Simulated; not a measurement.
**Mo₂C, one structure, two calculations**

Cell: a structure deposited in the COD, its atoms then relaxed with PBE in this cell.

Space group Pbcn (No. 60); a = 4.7350, b = 6.0250, c = 5.2100 Å.

| site | Wyckoff | site symmetry | x | y | z |
| --- | --- | --- | --- | --- | --- |
| Mo | 8d | 1 | 0.2455 | 0.1221 | 0.0796 |
| C | 4c | .2. | 0.0000 | 0.3770 | 0.2500 |

One atom of each set is listed.

First run. The numbers come from a DFT calculation (PBE, plane waves and PAW, scalar-relativistic, 420 eV cutoff, Γ-centred 9×7×9 k-points, Fermi–Dirac smearing 0.05 eV).

```csv
site,V_zz (10²¹ V/m²),η
Mo,-5.89,0.54
C,-0.21,0.89
```

Second run. The same atoms and settings, except that spin–orbit coupling is included (fully relativistic PAW files).

Question: Given the first result, estimate the second.

Answer: 

| site | V_zz | η | change of V_zz |
| --- | --- | --- | --- |
| Mo | -5.85 | 0.54 | +0.04 |
| C | -0.21 | 0.90 | 0.00 |

The largest change of V_zz is on Mo, from -5.89 to -5.85. In per cent, |V_zz| changes by -1 on Mo (all sites that start above 2).

With no gap above 0.1 eV, as in a metal, the gradients can converge slowly in k.

Time and hardware: of two timed runs behind this (inputs of 12 atoms), the shorter took 35 s of wall time and the longer 98 s, on 4 threads of Intel Xeon 6975P-C (Granite Rapids). Launch command: `dft run input.yaml --threads 4 --pin off --max-ram 8192MiB --backend cpu --events-out ev --progress --plain --runs-dir out`. The hosts were shared, and the program was a development build.
